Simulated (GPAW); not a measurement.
# TePtSe (P3m1) in GPAW: convergence with plane-wave cutoff (eV)

Aim: find how far plane-wave cutoff (eV) must go before the results for TePtSe settle, at PBE. This setting moves, with any that are tied to it; all else stays.

Program: GPAW 26.7.0. These are calculated values, not measurements. Logs are shortened: lines on timing, memory, paths and dates and some standing lists are left out, and cuts for length are marked. The log counts tension as positive stress, the text compression.

## 1. The crystal as given

Symmetry: P3m1, No. 156, trigonal system. Conventional cell: a = 3.908 Å, b = 3.908 Å, c = 5.342 Å, α = 90.00°, β = 90.00°, γ = 120.00°. Pt (site symmetry 3m) has 3 Se at 2.59 Å and 3 Te at 2.65 Å as nearest neighbours. Te (site symmetry 3m) is surrounded by 3 Pt at 2.65 Å. Around Se (site symmetry 3m) lie 3 Pt at 2.59 Å.

The cell comes from a database or a generator and needn't be the stable form of this composition.

## 2. With plane-wave cutoff (eV) 200

Input file run.py:

```python
from ase.dft.bandgap import bandgap
from ase.io import read, write
from ase.units import GPa
from gpaw import GPAW, PW

atoms = read('POSCAR')

calc = GPAW(mode=PW(200),
            xc='PBE',
            kpts={'size': (6, 6, 4), 'gamma': True},
            occupations={'name': 'fermi-dirac', 'width': 0.05},
            nbands=26,
            convergence={'density': 1e-05, 'energy': 1e-05},
            maxiter=100,
            txt='gpaw.txt')
atoms.calc = calc
energy = atoms.get_potential_energy()
forces = atoms.get_forces()
stress = atoms.get_stress()
calc.write('gs.gpw')
write('result.traj', atoms)
print(f'Energy: {energy:.6f} eV')
print('Forces (eV/A):')
print(forces.round(4))
print('Stress (GPa):', (stress / GPa).round(3))
print('Fermi level:', round(calc.get_fermi_level(), 4), 'eV')
print(f'Gap: {bandgap(calc)[0]:.4f} eV, direct: {bandgap(calc, direct=True)[0]:.4f} eV')
```

Input file POSCAR:

```
TePtSe
1.0
    3.9076674072      0.0000000000      0.0000000000
   -1.9538337036      3.3841392442      0.0000000000
    0.0000000000      0.0000000000      5.3424144800
Pt Te Se
1 1 1
Direct
    0.3333333333      0.6666666667      0.9924856600
    0.0000000000      0.0000000000      0.2526146700
    0.6666666667      0.3333333333      0.7548986700
```

Potentials or basis: GPAW PAW data sets (gpaw-data 1.2.1), pw.

The run is started by

```console
OMP_NUM_THREADS=1 python run.py
```

It took 8.6 s on 1 thread of Arm Neoverse V1, shared host; peak memory 0.13 GiB.

What came out:

| Property | Result |
| --- | --- |
| Free energy | -13.0767 eV |
| Pressure | -0.3 GPa |
| Largest force | 0.210 eV/Å |
| Band gap on the k mesh | none (metal or under the smearing width) |

## 3. With plane-wave cutoff (eV) 250

run.py, as its differences from that of step 2:

```diff
@@ -7,3 +7,3 @@
 
-calc = GPAW(mode=PW(200),
+calc = GPAW(mode=PW(250),
             xc='PBE',
```

POSCAR is that of step 2.

Potentials or basis: GPAW PAW data sets (gpaw-data 1.2.1), pw.

The run is started by

```console
OMP_NUM_THREADS=1 python run.py
```

Run time: 9.2 s. Hardware: 1 thread of Arm Neoverse V1, shared host; peak memory 0.14 GiB.

Results:

```
Free energy            : -13.4900 eV
Pressure               : -1.7 GPa
Largest force          : 0.217 eV/Å
Band gap on the k mesh : none (metal or under the smearing width)
```

## 4. With plane-wave cutoff (eV) 300

run.py, as its differences from that of step 3:

```diff
@@ -7,3 +7,3 @@
 
-calc = GPAW(mode=PW(250),
+calc = GPAW(mode=PW(300),
             xc='PBE',
```

POSCAR is that of step 3.

The run is started by

```console
OMP_NUM_THREADS=1 python run.py
```

Run time: 11 s. Hardware: 1 thread of Arm Neoverse V1, shared host; peak memory 0.14 GiB.

Results:

* Free energy: -13.8786 eV
* Pressure: -1.2 GPa
* Largest force: 0.222 eV/Å
* Band gap on the k mesh: none (metal or under the smearing width)

## 5. With plane-wave cutoff (eV) 350

run.py, as its differences from that of step 4:

```diff
@@ -7,3 +7,3 @@
 
-calc = GPAW(mode=PW(300),
+calc = GPAW(mode=PW(350),
             xc='PBE',
```

POSCAR is that of step 4.

The run is started by

```console
OMP_NUM_THREADS=1 python run.py
```

Wall time 16 s (1 thread of Arm Neoverse V1, shared host); peak memory 0.15 GiB.

Results:

- Free energy: -14.1069 eV
- Pressure: 0.1 GPa
- Largest force: 0.218 eV/Å
- Band gap on the k mesh: none (metal or under the smearing width)

## 6. With plane-wave cutoff (eV) 400

run.py, as its differences from that of step 5:

```diff
@@ -7,3 +7,3 @@
 
-calc = GPAW(mode=PW(350),
+calc = GPAW(mode=PW(400),
             xc='PBE',
```

POSCAR is that of step 5.

Potentials or basis: GPAW PAW data sets (gpaw-data 1.2.1), pw.

The run is started by

```console
OMP_NUM_THREADS=1 python run.py
```

Run time: 15 s. Hardware: 1 thread of Arm Neoverse V1, shared host; peak memory 0.16 GiB.

Results:

| Property | Result |
| --- | --- |
| Free energy | -14.2068 eV |
| Pressure | 1.0 GPa |
| Largest force | 0.229 eV/Å |
| Band gap on the k mesh | none (metal or under the smearing width) |

## 7. With plane-wave cutoff (eV) 500

run.py, as its differences from that of step 6:

```diff
@@ -7,3 +7,3 @@
 
-calc = GPAW(mode=PW(400),
+calc = GPAW(mode=PW(500),
             xc='PBE',
```

POSCAR is that of step 6.

The run is started by

```console
OMP_NUM_THREADS=1 python run.py
```

Run time: 26 s. Hardware: 1 thread of Arm Neoverse V1, shared host; peak memory 0.17 GiB.

Results (log left out):

* Free energy: -14.2564 eV
* Pressure: 1.6 GPa
* Largest force: 0.228 eV/Å
* Band gap on the k mesh: none (metal or under the smearing width)

## 8. With plane-wave cutoff (eV) 600

run.py, as its differences from that of step 7:

```diff
@@ -7,3 +7,3 @@
 
-calc = GPAW(mode=PW(500),
+calc = GPAW(mode=PW(600),
             xc='PBE',
```

POSCAR is that of step 7.

The run is started by

```console
OMP_NUM_THREADS=1 python run.py
```

Wall time 32 s (1 thread of Arm Neoverse V1, shared host); peak memory 0.19 GiB.

It converged, with:

```yaml
Free_energy: -14.2620 eV
Pressure: 1.7 GPa
Largest_force: 0.228 eV/Å
Band_gap_on_the_k_mesh: none (metal or under the smearing width)
```

## 9. With plane-wave cutoff (eV) 800

run.py, as its differences from that of step 8:

```diff
@@ -7,3 +7,3 @@
 
-calc = GPAW(mode=PW(600),
+calc = GPAW(mode=PW(800),
             xc='PBE',
```

POSCAR is that of step 8.

Potentials or basis: GPAW PAW data sets (gpaw-data 1.2.1), pw.

The run is started by

```console
OMP_NUM_THREADS=1 python run.py
```

It took 48 s on 1 thread of Arm Neoverse V1, shared host; peak memory 0.23 GiB.

It converged, with:

| Quantity | Value |
| --- | --- |
| Free energy | -14.2632 eV |
| Pressure | 1.7 GPa |
| Largest force | 0.228 eV/Å |
| Band gap on the k mesh | none (metal or under the smearing width) |

## 10. With plane-wave cutoff (eV) 1000

run.py, as its differences from that of step 9:

```diff
@@ -7,3 +7,3 @@
 
-calc = GPAW(mode=PW(800),
+calc = GPAW(mode=PW(1000),
             xc='PBE',
```

POSCAR is that of step 9.

Potentials or basis: GPAW PAW data sets (gpaw-data 1.2.1), pw.

The run is started by

```console
OMP_NUM_THREADS=1 python run.py
```

gpaw.txt:

```text
__  _  _
 | _ |_)|_||  |
 |__||  | ||/\| - 26.7.0

Input parameters:
  mode=PW(ecut=1000.0),
  convergence={'density': 1e-05, 'energy': 1e-05},
  kpts=MonkhorstPack(size=(6, 6, 4), gamma=True),
  maxiter=100,
  nbands=26,
  occupations=Occupations(name='fermi-dirac', width=0.05),
  xc=XC(name='PBE')

Diagonalizing LCAO Hamiltonian
Converting LCAO to pw mode

         Pt

             Se

       Te

Atoms  # Å, Bohr magnetons
|   | symbol |         x |        y |        z |    initial magnetic moments |
|---|--------|-----------|----------|----------|-----------------------------|
| 0 |     Pt | -0.000000 | 2.256093 | 5.302270 | ( 0.0000,  0.0000,  0.0000) |
| 1 |     Te |  0.000000 | 0.000000 | 1.349572 | ( 0.0000,  0.0000,  0.0000) |
| 2 |     Se |  1.953834 | 1.128046 | 4.032982 | ( 0.0000,  0.0000,  0.0000) |

Unit cell  # Å
| periodic |         x |        y |        z |  lengths |     angles |
|----------|-----------|----------|----------|----------|------------|
|      yes |  3.907667 | 0.000000 | 0.000000 | 3.907667 |  90.000000 |
|      yes | -1.953834 | 3.384139 | 0.000000 | 3.907667 |  90.000000 |
|      yes |  0.000000 | 0.000000 | 5.342414 | 5.342414 | 120.000000 |

Number of symmetries: 6
Symmetry operations  # r_c * U_cc + t_c -> r_c
|   | kind |            matrix            |
|---|------|------------------------------|
| 0 |  σ   |  1, 1, 0,  0,-1, 0,  0, 0, 1 |
| 1 |  E   |  1, 0, 0,  0, 1, 0,  0, 0, 1 |
| 2 |  C3  |  0, 1, 0, -1,-1, 0,  0, 0, 1 |
| 3 |  σ   |  0,-1, 0, -1, 0, 0,  0, 0, 1 |
| 4 |  σ   | -1, 0, 0,  1, 1, 0,  0, 0, 1 |
| 5 |  C3  | -1,-1, 0,  1, 0, 0,  0, 0, 1 |

BZ-sampling:
  Number of BZ points: 144
  Number of IBZ points: 24

  Monkhorst-Pack size: [6, 6, 4]
  Monkhorst-Pack shift: [0.08333333333333333, 0.08333333333333333, 0.125]

K-points  # in reciprocal-cell coordinates
|     |                                coordinates |     weight |
|-----|--------------------------------------------|------------|
|   0 | (  0.00000000,   0.00000000,   0.00000000) | 0.00694444 |
|   1 | (  0.00000000,   0.00000000,   0.25000000) | 0.01388889 |
|   2 | (  0.00000000,   0.00000000,   0.50000000) | 0.00694444 |
|   3 | (  0.16666667,   0.00000000,  -0.25000000) | 0.04166667 |
|   4 | (  0.16666667,   0.00000000,   0.00000000) | 0.04166667 |
|   5 | (  0.16666667,   0.00000000,   0.25000000) | 0.04166667 |
|   6 | (  0.16666667,   0.00000000,   0.50000000) | 0.04166667 |
|   7 | (  0.33333333,  -0.16666667,   0.00000000) | 0.04166667 |
|   8 | (  0.33333333,  -0.16666667,   0.25000000) | 0.08333333 |
|   9 | (  0.33333333,  -0.16666667,   0.50000000) | 0.04166667 |
| ... |                                            |            |
|  23 | (  0.50000000,   0.50000000,   0.50000000) | 0.02083333 |

Plane wave coefficients: 5128
Cutoff: 1000.0 eV

Spin-components: 1 (collinear spins)
Bands:           26
Projectors:      16
Spin-degeneracy: 2
Datatype:        complex128

Parallelization:
  kpt:    1
  domain: 1
  band:   1

Density:
  Valence electrons: 28.0
  Components: 1
  Grid points: [30 30 40]
  Charge: 0.0  # |e|

Potential:
  Grid points: [30 30 40]

species:
  Pt:
    name:    Platinum
    Z:       78.0
    valence: 16
    core:    62
    charge:  0.0  # [|e|]
    compensation charges:
      type: gauss
      rc: 0.41  # [Å]
      lmax: 2
    cutoffs:
      filter: 2.26  # [Å]
      core: 2.26  # [Å]
    projectors
    | kind |    occ | energy [eV] | rcut [Å] |
    |------|--------|-------------|----------|
    |   6s |  1.000 |      -5.628 |    1.307 |
    |   5p |  6.000 |     -56.051 |    1.371 |
    |   6p |  0.000 |      -0.845 |    1.371 |
    |   5d |  9.000 |      -6.153 |    1.307 |
    |    s |        |      21.583 |    1.307 |
    |    d |        |      21.058 |    1.307 |

    Using partial waves for Pt as LCAO basis

  Te:
    name:    Tellurium
    Z:       52.0
    valence: 6
    core:    46
    charge:  0.0  # [|e|]
    compensation charges:
      type: gauss
      rc: 0.36  # [Å]
      lmax: 2
    cutoffs:
      filter: 2.09  # [Å]
      core: 3.17  # [Å]
    projectors
    | kind |    occ | energy [eV] | rcut [Å] |
    |------|--------|-------------|----------|
    |   5s |  2.000 |     -15.089 |    1.180 |
    |   5p |  4.000 |      -5.955 |    1.196 |
    |    s |        |      12.123 |    1.180 |
    |    p |        |      21.256 |    1.196 |
    |    d |        |       0.000 |    1.238 |

    Using partial waves for Te as LCAO basis

  Se:
    name:    Selenium
    Z:       34.0
    valence: 6
    core:    28
    charge:  0.0  # [|e|]
    compensation charges:
      type: gauss
      rc: 0.27  # [Å]
      lmax: 2
    cutoffs:
      filter: 1.77  # [Å]
      core: 2.67  # [Å]
    projectors
    | kind |    occ | energy [eV] | rcut [Å] |
    |------|--------|-------------|----------|
    |   4s |  2.000 |     -17.277 |    0.847 |
    |   4p |  4.000 |      -6.512 |    1.005 |
    |    s |        |       9.935 |    0.847 |
    |    p |        |      20.699 |    1.005 |
    |    d |        |       0.000 |    0.847 |

    Using partial waves for Se as LCAO basis

Reference energy: -751269.578332  # eV

eigensolver:
  PPCG
  Converge bands: occupied
  niter=2

density mixing:
  MSR1-Mixer
  Pratt-step length: 0.05
  Maximum mixing coefficient: 0.75
  Old densities: 10
  SVD Regularization: 0.005
  Good broyden scale: 1.0
  Trust region scale: 1.0
  Backstep threshold: 4.0
  History deletion threshold: 6.0
  Fourier metric: weight=20.0, sigma=0.015

occupation numbers:
  Fermi-Dirac:
    width: 0.0500  # eV

poisson solver:
  ecut: 8000.0  # eV

xc functional:
  name: PBE with 2 nearest neighbor stencil

convergence criteria:
[... 6 lines left out ...]
|iter     | |      energy | eigst |  dens |
|---------|-|-------------|-------|-------|
|iter:   1| |  -14.939052 | +0.19 |       |
|iter:   2| |  -14.698628 | -1.97 | -1.13 |
|iter:   3| |  -14.296696 | -2.05 | -1.19 |
|iter:   4| |  -14.269357 | -3.00 | -1.56 |
|iter:   5| |  -14.260425 | -3.39 | -1.87 |
|iter:   6| |  -14.260255 | -4.22 | -2.47 |
|iter:   7| |  -14.260142 | -4.88 | -2.80 |
|iter:   8| |  -14.260180c| -5.42 | -3.28 |
|iter:   9| |  -14.260184c| -6.65 | -3.92 |
|iter:  10| |  -14.260184c| -8.14c| -4.67 |
|iter:  11| |  -14.260184c| -7.89c| -5.09c|

Converged in 11 steps
Energy contributions relative to reference atoms: (reference = -751269.578332)

Energy contributions:
  Kinetic:           3.111754
  Coulomb:          -5.144784
  Zero:             -0.416572
  External:          0.000000
  Xc:              -11.807099
  Entropy:          -0.006967
  Spinorbit:         0.000000
  ----------------------------
  Free energy:     -14.263668
  Extrapolated:    -14.260184

dipole moment: (-8.496523, -14.336536, 17.171164)  # |e|*Ang

Fermi level: 7.832
Eigenvalues  # (at kpt = [0.000, 0.000, 0.000])
| band index |      eig [eV] | occ [0-2] |
|------------|---------------|-----------|
|          0 |       -45.759 |     2.000 |
|        ... |               |           |
|          5 |         1.205 |     2.000 |
|          6 |         2.008 |     2.000 |
|          7 |         2.008 |     2.000 |
|          8 |         4.052 |     2.000 |
|          9 |         4.052 |     2.000 |
|         10 |         5.230 |     2.000 |
[... 8 lines left out ...]
|         19 |        14.425 |     0.000 |
|         20 |        17.641 |     0.000 |
|        ... |               |           |
|         25 |        19.300 |     0.000 |

No gap
No difference between direct/indirect transitions

Forces  # eV/Ang
|        x |        y |        z |
|----------|----------|----------|
| -0.00000 |  0.00000 | -0.03635 |  # Pt   0
| -0.00000 | -0.00000 |  0.22794 |  # Te   1
| -0.00000 |  0.00000 | -0.19150 |  # Se   2

Stress tensor  # eV/Ang^3
|         x |         y |         z |
|-----------|-----------|-----------|
| -0.013503 | -0.000000 |  0.000000 |
|  0.000000 | -0.013503 | -0.000000 |
|  0.000000 | -0.000000 | -0.004491 |

# Writing to gs.gpw (mode='')
```

Wall time 64 s (1 thread of Arm Neoverse V1, shared host); peak memory 0.27 GiB.

Results:

* Free energy: -14.2637 eV
* Pressure: 1.7 GPa
* Largest force: 0.228 eV/Å
* Band gap on the k mesh: none (metal or under the smearing width)

## 11. Summary

```tsv
plane-wave cutoff (eV)	energy less the tightest run, at zero smearing (meV/atom)	pressure (GPa)	largest force (eV/Å)	SCF cycles	CPU time (s)	peak memory (GiB)
200	395.61	-0.31	0.210	11	8.6	0.13
250	257.88	-1.69	0.217	11	9.2	0.14
300	128.35	-1.23	0.222	11	11	0.14
350	52.26	0.05	0.218	11	16	0.15
400	18.96	0.97	0.229	11	15	0.16
500	2.43	1.59	0.228	11	26	0.17
600	0.57	1.67	0.228	11	32	0.19
800	0.14	1.68	0.228	11	48	0.23
1000	0.00	1.68	0.228	11	64	0.27
```

Against the tightest run, the energy stays within 1 meV/atom from 600 on; the pressure stays within 0.1 GPa from 500 on; the largest force stays within 0.005 eV/Å from 400 on. The tightest run that finished is the yardstick and may itself not be fully converged.
